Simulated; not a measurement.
MgNi3C and its elements, a formation energy from the elements

Run with the DFT code, driven from Python.

`mgni3c_mgni3c.vasp`
```text
MgNi3C
1.0
   3.80890000    0.00000000    0.00000000
   0.00000000    3.80890000    0.00000000
   0.00000000    0.00000000    3.80890000
Mg Ni C
1 3 1
Direct
   0.00000000    0.00000000    0.00000000
   0.00000000    0.50000000    0.50000000
   0.50000000    0.00000000    0.50000000
   0.50000000    0.50000000    0.00000000
   0.50000000    0.50000000    0.50000000
```

Input file `mgni3c_mg.cif`:
```cif
data_Mg
_cell_length_a 3.209300
_cell_length_b 3.209300
_cell_length_c 5.210300
_cell_angle_alpha 90.00000
_cell_angle_beta 90.00000
_cell_angle_gamma 120.00000
_symmetry_space_group_name_H-M 'P 1'
_symmetry_Int_Tables_number 1
loop_
_symmetry_equiv_pos_as_xyz
'x, y, z'
loop_
_atom_site_label
_atom_site_type_symbol
_atom_site_fract_x
_atom_site_fract_y
_atom_site_fract_z
Mg1 Mg    0.333333    0.666667    0.250000
Mg2 Mg    0.666667    0.333333    0.750000
```

Input file `mgni3c_ni.cif`:
```cif
data_Ni
_cell_length_a 2.491752
_cell_length_b 2.491752
_cell_length_c 2.491752
_cell_angle_alpha 60.00000
_cell_angle_beta 60.00000
_cell_angle_gamma 60.00000
_symmetry_space_group_name_H-M 'P 1'
_symmetry_Int_Tables_number 1
loop_
_symmetry_equiv_pos_as_xyz
'x, y, z'
loop_
_atom_site_label
_atom_site_type_symbol
_atom_site_fract_x
_atom_site_fract_y
_atom_site_fract_z
Ni1 Ni    0.000000    0.000000    0.000000
```

`mgni3c_c.vasp`
```text
C
1.0
   1.22802871    0.70900271    3.34701145
  -1.22802871    0.70900271    3.34701145
   0.00000000   -1.41800541    3.34701145
C
2
Direct
   0.83600000    0.83600000    0.83600000
   0.16400000    0.16400000    0.16400000
```

`formation.py`
```python
"""Is MgNi3C bound against its elements, after relaxing cells and atoms."""

from collections import Counter
import warnings

import dft as az
from ase.io import read
import numpy as np
from tabulate import tabulate

POLARISED = {"MgNi3C", "Ni"}


def run_phase(name, crystal):
    calc = (
        crystal.calculation()
        .functional("PBEsol")
        .basis(320, density_ratio=8)
        .mixing("broyden", beta=0.7)
        .initial_density(normalization="atom")
        .scf(extra_bands=12, lower_state_search="off")
        .kpoints(spacing=0.39)
        .occupations("fermi_dirac", width=0.1)
        .stress()
    )
    if name in POLARISED:
        calc = calc.spin("collinear")
    calc = calc.relax(force_tolerance=0.03, cell=True)
    return calc.run(threads=1)


def counts(outcome):
    return Counter(site.symbol for site in outcome.lattice.sites)

def formation_energy(outcome, mu):
    n = counts(outcome)
    return (outcome.report["energy_sigma0_ev"] - sum(k * mu[element] for element, k in n.items())) / sum(n.values())


def volume_per_atom(outcome):
    return abs(np.linalg.det(outcome.lattice.cell_ang)) / len(outcome.lattice.sites)


def main() -> None:
    warnings.simplefilter("ignore")

    phases = {}
    atoms = read("mgni3c_mgni3c.vasp", format="vasp")
    mgni3c = az.Crystal.from_ase(atoms).moments(Ni=1.5)
    phases["MgNi3C"] = mgni3c
    atoms = read("mgni3c_mg.cif")
    mg = az.Crystal.from_ase(atoms)
    phases["Mg"] = mg
    atoms = read("mgni3c_ni.cif")
    ni = az.Crystal.from_ase(atoms).moments(Ni=1.5)
    phases["Ni"] = ni
    atoms = read("mgni3c_c.vasp", format="vasp")
    c = az.Crystal.from_ase(atoms)
    phases["C"] = c

    done = {}
    for name, crystal in phases.items():
        done[name] = run_phase(name, crystal)
        print(f"{name}: {done[name].report['energy_sigma0_ev']:.4f} eV, {len(done[name].lattice.sites)} atoms")

    # energy of one atom in its reference phase
    references = {"Mg": "Mg", "Ni": "Ni", "C": "C"}
    mu = {element: done[name].report["energy_sigma0_ev"] / len(done[name].lattice.sites) for element, name in references.items()}

    target = done["MgNi3C"]
    heat = formation_energy(target, mu)
    rows = [(name, len(o.lattice.sites), volume_per_atom(o), formation_energy(o, mu)) for name, o in done.items()]
    print(tabulate(rows, headers=["phase", "atoms", "V (A^3/atom)", "E_form (eV/atom)"], floatfmt=".4f", tablefmt="rst"))


if __name__ == "__main__":
    main()
```

```console
$ python formation.py
MgNi3C: -19574.0546 eV, 5 atoms
Mg: -3824.0236 eV, 2 atoms
Ni: -5804.8687 eV, 1 atoms
C: -493.2468 eV, 2 atoms
=======  =======  ==============  ==================
phase      atoms    V (A^3/atom)    E_form (eV/atom)
=======  =======  ==============  ==================
MgNi3C         5         10.7345             -0.1627
Mg             2         22.5840              0.0000
Ni             1         10.4803              0.0000
C              2          9.3697              0.0000
=======  =======  ==============  ==================
```

The settings weren't tested for convergence. The cutoff lies under the one recommended for these potentials. The SCF didn't keep the moments it started from (some shrank, vanished or turned); what is printed is the state reached. For the metals among these phases the mesh is modest: differences between phases can be off by up to 40 meV an atom. The cells come from databases of deposited and of computed structures, and not all need be stable phases. The compound is the structure given, not necessarily its lowest; energies are at zero temperature, with no correction for gases. Magnetic phases start from parallel moments and may not end in their lowest magnetic state. A semilocal functional's error on such energies is often 0.05 to 0.1 eV an atom, and 0.1 to 0.3 eV against gases such as O2 or F2. The script silences warnings, which a real study should read. Run time: 54 s on 1 thread of Arm Neoverse V2 (shared host), peak memory 0.46 GiB.
